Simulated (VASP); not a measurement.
# YbAl2: single point with PBE

YbAl2:

```xyz
6
Lattice="0.0000 3.9865 3.9865 3.9865 0.0000 3.9865 3.9865 3.9865 0.0000" Properties=species:S:1:pos:R:3 pbc="T T T"
Yb    1.9933    1.9933    1.9933
Yb    0.0000    0.0000    0.0000
Al    2.9899    4.9832    2.9899
Al    2.9899    2.9899    4.9832
Al    4.9832    2.9899    2.9899
Al    4.9832    4.9832    4.9832
```

The cell is a database's computed one.

* Program: VASP 6.6.1
* Task: single point
* Functional: PBE
* Potentials or basis: VASP PAW PBE potentials, release 64 (Yb, Al)
* Cutoff: 520 eV
* k mesh: 10 × 10 × 10
* Occupations: gaussian, width 0.05 eV
* Spin: no spin polarisation

```yaml
Pressure: -2.0 GPa
Band_gap_on_the_k_mesh: none (metal or under the smearing width)
```

Levels at points of the mesh, in eV from the Fermi level:
| k point | band 28 | band 29 | band 30 | band 31 | band 32 | band 33 |
| --- | --- | --- | --- | --- | --- | --- |
| (0.00, 0.00, 0.00) | -0.31 | -0.30 | -0.30 | -0.30 | -0.27 | 2.88 |
| (0.50, 0.00, 0.00) | -0.26 | -0.26 | 0.04 | 0.45 | 0.45 | 2.12 |
| (0.50, 0.50, 0.00) | -0.30 | 1.36 | 1.35 | 1.50 | 1.52 | 1.60 |

It took 14 min on 1 thread of Intel(R) Xeon(R) 6975P-C (Granite Rapids) (shared host), peak memory 0.42 GiB.

Caveat: without U or exact exchange the f levels are misplaced, which can shift volumes. Spin-orbit coupling is left out, which matters for the levels of Yb.
